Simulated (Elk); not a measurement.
**Rh: equation of state with PBEsol**

**Experimental background.**

From “Thermal equation of state of rhodium characterized by XRD in a resistively heated diamond anvil cell”, 2024, pmc:11535440, for a bulk crystal of Rh: bulk modulus 264 ± 1 GPa.

Crystal: Rh.

```
Rh
1.0
     0.00000    1.89785    1.89785
     1.89785    0.00000    1.89785
     1.89785    1.89785    0.00000
Rh
1
Direct
  0.00000 0.00000 0.00000
```

* Program: Elk 11.2.3 (patched build)
* Task: equation of state
* Functional: PBEsol
* Potentials or basis: APW+lo converged
* rgkmax: 10
* k mesh: 12 × 12 × 12
* Occupations: fermi-dirac, width 0.05 eV
* Spin: no spin polarisation

```json
{
 "Equilibrium volume": "13.49 Å³/atom",
 "Bulk modulus": "297 GPa",
 "Pressure derivative of the bulk modulus": "5.1"
}
```

Energy against volume, from the lowest point:
```
volume (Å³/atom)  energy (meV/atom)
          12.851              30.65
          13.125               9.24
          13.398               0.00
          13.671               1.45
          13.945              12.40
          14.218              31.70
          14.492              58.43
```

All runs of the series together: 110 s on 2 threads of Arm Neoverse V2, with other jobs on the host.

Against the measured bulk modulus of Rh, 264 GPa (quoted in “Thermal equation of state of rhodium characterized by XRD in a resistively heated diamond anvil cell”, 2024, pmc:11535440), the calculated 297 GPa is off by +12.3 %. The fit is for a static lattice scaled at fixed shape and fixed fractional positions.
